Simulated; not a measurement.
Input and command of a plane-wave DFT calculation:

```yaml
crystal:
  lattice:
    - [4.3172153923, 0.0, 0.0]
    - [0.0, 4.3172153923, 0.0]
    - [0.0, 0.0, 4.3172153923]
  atoms:
    - { symbol: Cs, position: [0.5, 0.5, 0.5] }
    - { symbol: Au, position: [0.0, 0.0, 0.0] }
basis:
  ecutwfc: 500
kpoints:
  mp_grid: { grid: [6, 6, 6] }
hamiltonian:
  xc: r2scan
scf:
  occupations: { method: gaussian, width: 0.02 }
output:
  forces: true
  stress: true
  eigenvalues: true
```

```bash
dft run input.yaml --threads 1 --pin off --max-ram 2560MiB --backend cpu --events-out ev --progress --plain --runs-dir out
```

Processor: Intel(R) Xeon(R) Processor @ 2.50GHz (Skylake/Cascade Lake), 1 thread, on a host shared with other jobs.

**Question.** How long does it run, and how much memory does it take?

**Answer.** About 10 s on 1 thread of Intel(R) Xeon(R) Processor @ 2.50GHz (Skylake/Cascade Lake) (shared host), peak memory 0.51 GiB. It solves 18 bands at 20 k points (the mesh reduced by the symmetry that the task leaves, which can be less than the crystal's) with about 2007 plane waves, in 6 SCF iterations.
